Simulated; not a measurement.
**IrRh₃: what symmetry allows forces and stress to be**

```yaml
crystal:
  lattice:
    - [-1.90678, 1.90678, 3.81949]
    - [1.90678, -1.90678, 3.81949]
    - [1.90678, 1.90678, -3.81949]
  atoms:
    - { symbol: Ir, position: [0.00000, 0.00000, 0.00000] }
    - { symbol: Rh, position: [0.75000, 0.25000, 0.50000] }
    - { symbol: Rh, position: [0.30900, 0.75000, 0.55900] }
    - { symbol: Rh, position: [0.50000, 0.50000, 0.00000] }
```

These are results of DFT PBE, scalar-relativistic, plane waves, PAW, not measurements.

Cutoff 420 eV; k points 14×14×14 on the computed 4-atom cell (Γ-centred); Gaussian smearing, width 0.10 eV; no spin polarisation.

This distorted cell has space group Cm, with 2 operations.

Q: Without a calculation: in which directions can each atom feel a force?

A: A force must be left unchanged by every operation that keeps its atom in place, so it lies in the space that those operations leave fixed. Atoms that the group maps onto each other feel forces of one size.
```tsv
atom	site symmetry	operations at the site	equivalent to atom	allowed force (Cartesian)
Ir1	m	2	1	in the plane normal to (1.00, 0.00, 0.00)
Rh2	m	2	2	in the plane normal to (1.00, 0.00, 0.00)
Rh3	m	2	3	in the plane normal to (1.00, 0.00, 0.00)
Rh4	m	2	4	in the plane normal to (1.00, 0.00, 0.00)
```

That leaves 8 independent force components of 12, tied by 2 conditions that the forces sum to zero, so 6 remain. A relaxation in this cell that keeps the symmetry moves the atoms in these directions alone.

Q: And the stress tensor?

A: It must be invariant under the point group, which leaves 4 independent components: xz, xy vanish.

Q: Do the computed values obey this?

A: Yes. Forces (eV/Å):
```
Ir1  0.000  0.808  0.387
Rh2  0.000  1.211  0.015
Rh3  0.000 -2.853 -0.064
Rh4  0.000  0.835 -0.339
```

Stress (GPa, compression positive, xx yy zz yz xz xy): 8.19 10.34 8.11 0.23 0.00 0.00. The program imposes the same operations on density, forces and stress, so this confirms the analysis and is no independent test of the calculation.

Spin–orbit coupling is left out, which can shift energies with elements as heavy as these.

Time and hardware: the PBE single point behind this (4 atoms in its input) took 65 s of wall time on one thread (processor not recorded). Command: `dft run input.yaml --threads 1 --pin off --max-ram 1331MiB --backend cpu --events-out ev --progress --plain --runs-dir out`. The program was a development build.
